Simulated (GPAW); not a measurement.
PtSe2 (Sudovikovite): equation of state with PBE

PtSe2 (Sudovikovite):

```
Pt Se
1.0
     3.72400    0.00000    0.00000
    -1.86200    3.22508    0.00000
     0.00000    0.00000    5.06200
Pt Se
1 2
Direct
  0.00000 0.00000 0.00000
  0.66667 0.33333 0.75000
  0.33333 0.66667 0.25000
```

```json
{
 "Program": "GPAW 26.7.0",
 "Task": "equation of state",
 "Functional": "PBE",
 "Potentials or basis": "JTH PAW 2.0, PBE",
 "Cutoff": "600 eV",
 "Basis": "pw",
 "k mesh": "6 × 6 × 4",
 "Occupations": "fermi-dirac, width 0.05 eV",
 "Spin": "no spin polarisation",
 "Maxiter": "150",
 "Eos scales": "[0.94, 0.96, 0.98, 1.0, 1.02, 1.04, 1.06]",
 "Data set": "Pt jth, Se jth"
}
```

The equilibrium volume is 21.66 Å³/atom (rough: see the caveat) and the bulk modulus at fixed shape and positions is 83 GPa (rough).

Energy against volume, from the lowest point:
| volume (Å³/atom) | energy (meV/atom) |
| --- | --- |
| 19.049 | 125.69 |
| 19.455 | 83.55 |
| 19.860 | 51.51 |
| 20.265 | 29.05 |
| 20.671 | 13.61 |
| 21.076 | 3.47 |
| 21.481 | 0.00 |

Wall time 94 s on 1 thread of AMD EPYC 9R14 (Zen 4) (shared host), peak memory 0.34 GiB.

Caveat: the fit is doubtful: noisy points or a state that changes with volume; the minimum lies near or beyond the end of the volumes run; the program truncates these outside data sets; the cell was scaled at fixed shape and fractional positions, which overstates the stiffness of a crystal with free parameters, most of all of layers and chains. The run has no spin-orbit coupling, so splittings on Pt are missing.
